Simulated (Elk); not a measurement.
Crystal: PbF2 (Fluorocronite).

```
Pb F
1.0
     0.00000    2.96366    2.96366
     2.96366    0.00000    2.96366
     2.96366    2.96366    0.00000
Pb F
1 2
Direct
  0.00000 0.00000 0.00000
  0.75000 0.75000 0.75000
  0.25000 0.25000 0.25000
```

Base run:

| Item | Value |
| --- | --- |
| Program | Elk 11.2.3 (patched build) |
| Functional | PBE |
| Potentials or basis | APW+lo converged |
| rgkmax | 10 |
| k mesh | 8 × 8 × 8 |
| Occupations | fermi-dirac, width 0.05 eV |
| Spin | no spin polarisation |

Its results: band gap on the k mesh 4.42 eV, indirect (least direct gap 4.57 eV).

**Question.** The run is repeated on the same cell with these changes: functional from PBE to PBEsol; muffin-tin radii from Pb 2.65, F 1.89 bohr to F 1.89, Pb 2.65 bohr. What comes out?

**Answer.** Band gap on the k mesh 4.31 eV, indirect (least direct gap 4.46 eV).

Caveats: spin-orbit coupling is left out, which as a rule narrows the gap of such compounds by several tenths of an eV.

A k mesh can miss the band edges.

Not every run made on this cell is shown here.

Wall time of the runs with 3 atoms in the input: PBEsol single point, 47 s on 8 threads; PBE single point, 78 s on 4 threads. They ran on Arm Neoverse V1. Launch command of the longer: `OMP_NUM_THREADS=4 elk`. This isn't a like-for-like benchmark. The hosts were shared with other jobs.
